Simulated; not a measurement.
## SnAs under changes of volume

One of the cells (22.918 Å³/atom); the others are scaled copies at fixed shape and fractional positions:

```xyz
2
Lattice="0.0000 2.8405 2.8405 2.8405 0.0000 2.8405 2.8405 2.8405 0.0000" Properties=species:S:1:pos:R:3 pbc="T T T"
Sn    0.0000    0.0000    0.0000
As    2.8405    2.8405    2.8405
```

| Property | Result |
| --- | --- |
| Program | unnamed code |
| Functional | HSE03 |
| Potentials or basis | built-in PAW |
| Cutoff | 420 eV (not typed: the program's choice for these potentials) |
| k mesh | 4 × 4 × 4 |
| Occupations | methfessel-paxton, width 0.1 eV |
| Spin | no spin polarisation |

| volume (Å³/atom) | energy over the lowest point (meV/atom) | pressure (GPa) |
| --- | --- | --- |
| 21.543 | 45.34 | 8.1 |
| 22.002 | 25.42 | 5.8 |
| 22.460 | 11.71 | 3.8 |
| 22.918 | 3.46 | 2.0 |
| 23.377 | 0.00 | 0.4 |
| 23.835 | ? | ? |
| 24.294 | 5.82 | -2.3 |

Problem. What does the run at 23.835 Å³/atom give?

Solution. Energy over the lowest point 0.98 meV/atom; pressure -1.1 GPa.

Worked out: A Birch-Murnaghan fit of order 3 (a polynomial in V^(-2/3)) to the other rows has its minimum at 23.50 Å³/atom with B0 = V·E''(V) = 76 GPa and B' = 4.8. It gives 0.97 meV/atom at 23.835 Å³/atom, against the run's 0.98, and -dE/dV = -1.0 GPa, against -1.1.

Energies are extrapolated to zero smearing.

Caveats: all runs use coarse meshes; the PAW data sets come from PBE, with cores solved anew for the run's functional, which leaves a small shift of forces and pressure; the thresholds are loose for stress.

Timing: 7 timed runs behind this (HSE03 single point; inputs of 2 atoms) took 25 to 27 s of wall time each (median 26 s), on one thread of Intel Xeon Platinum 8259CL (Skylake/Cascade Lake). Launch command: `dft run input.yaml --threads 1 --pin off --max-ram 2560MiB --backend cpu --events-out ev --progress --plain --runs-dir out`. The hosts were shared, so the times are rough. The program was a development build.
